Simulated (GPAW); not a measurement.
Crystal: NiI2.

```
I Ni
1.0
     1.94600    1.12352    6.54467
    -1.94600    1.12352    6.54467
     0.00000   -2.24705    6.54467
I Ni
2 1
Direct
  0.75000 0.75000 0.75000
  0.25000 0.25000 0.25000
  0.00000 0.00000 0.00000
```

Base run:

* Program: GPAW 26.7.0
* Functional: r2SCAN
* Potentials or basis: GPAW PAW data sets (gpaw-data 1.2.1)
* Cutoff: 500 eV
* Basis: pw
* k mesh: 7 × 7 × 7
* Occupations: fermi-dirac, width 0.05 eV
* Spin: collinear spin, ferromagnetic start
* Starting moments: [0.0, 0.0, 2.0] μB

Its results: band gap on the k mesh 0.84 eV, indirect (least direct gap 1.20 eV); pressure 0.5 GPa; net moment 2.00 μB per cell; site moments I +0.17; Ni +1.45 μB; largest force 0.716 eV/Å.

**Question.** The run is repeated on the same cell with these changes: functional from r2SCAN to LDA; potentials or basis from GPAW PAW data sets (gpaw-data 1.2.1) to the program's PAW data sets (release 1.2.1) made for this functional; cutoff from 500 eV to 450 eV. What comes out?

**Answer.** Band gap on the k mesh none (metal or under the smearing width); pressure -5.5 GPa; net moment 1.74 μB per cell; site moments I +0.17; Ni +1.13 μB; largest force 1.140 eV/Å.

Caveats: the cutoff is short for stress and forces, so pressures can be off by a GPa or more; the stock nickel data set gives pressures a few GPa off other programs; the PAW data sets were made with another functional, which shifts forces and pressure a little (some runs); spin-orbit coupling is left out, which moves the levels of the heavy elements (some runs); an odd mesh through Γ misses points on the zone boundary, where band edges often lie (some runs); semilocal functionals often make such compounds metallic where correlation or magnetic order opens a gap, which also shifts bond lengths (some runs).

Not every run made on this cell is shown here.

Wall time of the runs with 3 atoms in the input: LDA single point, 3.8 min on one thread of Arm Neoverse V2; r2SCAN single point, 5.5 min on one thread of AMD EPYC 9R45 (Zen 5). Each time covers all that its run computed. The hosts were shared with other jobs.
